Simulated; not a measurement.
**SiO2 (R32), random displacements**

Method: DFT LDA, scalar-relativistic, plane waves, PAW. Cutoff 420 eV, Γ-centred 6×6×6 k-points, Gaussian smearing of 0.05 eV. No spin polarisation. Energies are free energies at this smearing, counted from the undisturbed cell; pressure is positive in compression.

Reference structure (relaxed at this level; this form isn't the usual structure):

```yaml
crystal:
  lattice:
    - [3.96212, 2.28753, 2.60648]
    - [-3.96212, 2.28753, 2.60648]
    - [0.00000, -4.57506, 2.60648]
  atoms:
    - { symbol: Si, position: [0.71536, 0.28464, 0.50000] }
    - { symbol: Si, position: [0.50000, 0.71536, 0.28464] }
    - { symbol: Si, position: [0.28464, 0.50000, 0.71536] }
    - { symbol: O, position: [0.30903, 0.69097, 0.50000] }
    - { symbol: O, position: [0.50000, 0.30903, 0.69097] }
    - { symbol: O, position: [0.69097, 0.50000, 0.30903] }
    - { symbol: O, position: [0.00000, 0.33349, 0.66651] }
    - { symbol: O, position: [0.66651, 0.00000, 0.33349] }
    - { symbol: O, position: [0.33349, 0.66651, 0.00000] }
```

The atoms are displaced (Å, in the unstrained cell):

| atom | ux | uy | uz |
| --- | --- | --- | --- |
| Si1 | -0.109 | 0.149 | -0.064 |
| Si2 | 0.207 | -0.100 | -0.101 |
| Si3 | 0.006 | 0.065 | -0.259 |
| O4 | 0.056 | 0.087 | 0.095 |
| O5 | -0.160 | -0.009 | 0.015 |
| O6 | -0.077 | 0.022 | 0.062 |
| O7 | 0.011 | -0.020 | 0.111 |
| O8 | -0.014 | 0.011 | 0.086 |
| O9 | 0.080 | -0.206 | 0.056 |

Strain (Voigt, engineering shear): (0.0126, -0.0052, -0.0192, -0.0921, 0.0482, 0.0184).

**Question.** What are the energy change, the stress and the forces?

**Answer.** ΔE = 908.5 meV/atom; stress (xx, yy, zz, yz, xz, xy; compression positive) (45.92, 18.58, 13.52, 16.26, 10.37, -0.12) GPa; gap on the mesh 4.23 eV.
| atom | Fx (eV/Å) | Fy | Fz |
| --- | --- | --- | --- |
| Si1 | 3.72 | -8.93 | 3.79 |
| Si2 | -19.14 | 4.95 | 0.04 |
| Si3 | 3.54 | 9.57 | 17.53 |
| O4 | -1.20 | -2.91 | -0.25 |
| O5 | 7.08 | 3.40 | 0.08 |
| O6 | 14.28 | 3.18 | 2.89 |
| O7 | -10.67 | -11.81 | -17.11 |
| O8 | 2.47 | -0.23 | -2.95 |
| O9 | -0.07 | 2.77 | -4.03 |

Cost: 1 run of about 0.82 core-minutes, on Intel Xeon Platinum 8259CL (Skylake/Cascade Lake) (shared hosts).